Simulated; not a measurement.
In2Se3:

```xyz
5
Lattice="3.9754 0.0000 0.0000 1.9861 3.4440 0.0000 0.0164 0.0283 9.8641" Properties=species:S:1:pos:R:3 pbc="T T T"
In    3.9765    2.2985    1.8705
In    2.0014    1.1738    7.9936
Se    3.9893    2.3226    6.6715
Se    1.9886    1.1498    3.1926
Se    0.0000    0.0000    0.0000
```

The cell comes from a database or a generator and needn't be the stable form of this composition.

```yaml
Program: an electronic-structure code
Task: relaxation of cell and atoms
Functional: PBEsol
Potentials_or_basis: built-in PAW
Cutoff: "420 eV (not typed: the program's choice for these potentials)"
k_mesh: 8 × 8 × 3
Occupations: fermi-dirac, width 0.05 eV
Spin: no spin polarisation
```

At the start: volume 27.01 Å³/atom.

**Question.** Where does the relaxation end?

**Answer.** It ends after 8 steps and the volume is 25.62 Å³/atom (-5.1 %); space group P-3m1 (No. 164, to 0.05 Å).

Step by step:
```tsv
step	energy change (eV)	largest force (eV/Å)	volume (Å³)
1	0.0000	0.1271	135.05
2	-0.0074	0.1501	129.62
3	-0.0149	0.0060	130.71
4	-0.0167	0.0143	130.00
5	-0.0180	0.0489	128.76
6	-0.0186	0.0114	128.04
7	-0.0186	0.0003	128.11
8	-0.0173	0.0002	128.11
```

Final structure:
```
In Se
1.0
     3.94855    0.00090   -0.00268
     1.97346    3.42006   -0.00538
     0.00968    0.01656    9.48770
In Se
2 3
Direct
  0.66665 0.66632 0.19448
  0.33335 0.33368 0.80552
  0.66669 0.66724 0.66424
  0.33331 0.33276 0.33576
  0.00000 0.00000 0.00000
```

Caveat: the plane-wave basis is chosen anew once the cell has moved, so the energies of steps on either side of that aren't comparable; the PAW data sets come from PBE, with cores solved anew for the run's functional, which leaves a small shift of forces and pressure.

The PBEsol cell relaxation behind this (5 atoms in its input) took 3 min of wall time on 2 threads of Arm Neoverse V1, with a peak memory of 0.71 GiB. Command: `dft run input.yaml --threads 2 --pin off --max-ram 5632MiB --backend cpu --events-out ev --progress --plain --runs-dir out`. The host was shared, and the program was a development build.
